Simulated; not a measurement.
# K2MgH4: the band gap up the ladder of functionals

An exercise on one series of results from a longer session: the logs are not shown, and one member is left open.

Code: an electronic-structure code. PAW datasets, plane waves. Computed at 0 K without zero-point motion; spin polarisation is off.

## The system as given

The cell was relaxed beforehand with r2SCAN.

Space group I4/mmm (No. 139), tetragonal; conventional cell a = 4.011 Å, c = 13.533 Å, 15.55 Å³ an atom. Near K stand 9 H at 2.80–2.84 Å; near Mg stand 6 H at 2.00–2.01 Å; near H stand 1 Mg at 2.00 Å and 5 K at 2.82–2.84 Å; near H stand 2 Mg at 2.01 Å and 4 K at 2.80 Å.

Structure file:

```xyz
7
Lattice="-2.0056 2.0056 6.7663 2.0056 -2.0056 6.7663 2.0056 2.0056 -6.7663" Properties=species:S:1:pos:R:3 pbc="T T T"
K     0.0000    0.0000    4.8164
K     0.0000    0.0000    8.7162
Mg    0.0000    0.0000    0.0000
H     0.0000    0.0000    1.9999
H     0.0000    0.0000   11.5326
H     0.0000    2.0056    0.0000
H     2.0056    0.0000    0.0000
```

Set-up of the first run:

input.yaml

```yaml
crystal:
  lattice:
    - [-2.0055783961, 2.0055783961, 6.7662779493]
    - [2.0055783961, -2.0055783961, 6.7662779493]
    - [2.0055783961, 2.0055783961, -6.7662779493]
  atoms:
    - { symbol: K, position: [0.3559087678, 0.3559087678, 0.0] }
    - { symbol: K, position: [0.6440912322, 0.6440912322, 0.0] }
    - { symbol: Mg, position: [0.0, 0.0, 0.0] }
    - { symbol: H, position: [0.1477867552, 0.1477867552, 0.0] }
    - { symbol: H, position: [0.8522132448, 0.8522132448, 0.0] }
    - { symbol: H, position: [0.5, 0.0, 0.5] }
    - { symbol: H, position: [0.0, 0.5, 0.5] }
kpoints:
  mp_grid: { grid: [10, 10, 10] }
  band_path:
    path:
      - [[0.0, 0.0, 0.0], [6.378011616697e-18, -6.378011616697e-18, 0.5], [0.25, 0.25, 0.25], [2.34343867206e-18, 0.5, -2.34343867206e-18], [0.0, 0.0, 0.0], [0.5, 0.5, -0.5], [0.2719644142633, 0.7280355857367, -0.2719644142633]]
      - [[-0.2719644142633, 0.2719644142633, 0.2719644142633], [0.0, 0.0, 0.0]]
      - [[6.378011616697e-18, -6.378011616697e-18, 0.5], [-0.04392882852659, 0.04392882852659, 0.5]]
      - [[0.5, 0.5, -0.04392882852659], [0.5, 0.5, -0.5]]
    npoints: 10
hamiltonian:
  xc: pbe
scf:
  occupations: { method: fermi_dirac, width: 0.02 }
  n_extra_bands: 5
output:
  forces: true
  stress: true
  eigenvalues: true
```

Run with:

```sh
$ dft run input.yaml --threads 2 --pin off --max-ram 29491MiB --backend cpu --events-out ev --progress --plain --runs-dir out
```

Among the steps run: PBE bands along the symmetry lines; r2SCAN at the same geometry; Single point with HSE06; Single point with PBE0.

One table of the session follows, with a row left open; its other results are not shown here.

| level | gap (eV) |
| --- | --- |
| PBE | ? |
| r2SCAN | 4.03 |
| HSE06 | 4.51 |
| PBE0 | 5.23 |

Q: Estimate the row for PBE from the others.

The run gave: gap (eV): 3.50. In the column «gap (eV)» it is the lowest.

Meshes: PBE 10×10×10, r2SCAN 10×10×10, HSE06 6×6×6, PBE0 6×6×6

What this shows: PBE gives the least gap, 3.50 eV, and PBE0 the largest, 5.23 eV. PBE reaches 78 % of the HSE06 value, and r2SCAN 89 %. PBE0 lies 0.72 eV above HSE06, which differs from it by screening the long-range exchange.

To keep in mind: Warnings in the runs' records: stress scf threshold loose, stress exchange threshold loose.

Wall times with 7 atoms in the input: PBE band structure, 8 s on 2 threads; r2SCAN single point, 14 s on 2 threads; HSE06 single point, 1.8 min on one NVIDIA H100 GPU, with 2 threads; PBE0 single point, 3.5 min on one NVIDIA H100 GPU, with 2 threads. They ran on 2 threads of AMD EPYC 7R13 (Zen 3), plus one NVIDIA H100 GPU for 2 of the runs. This isn't a like-for-like benchmark. The hosts were shared, so the times are rough. The program was a development build.
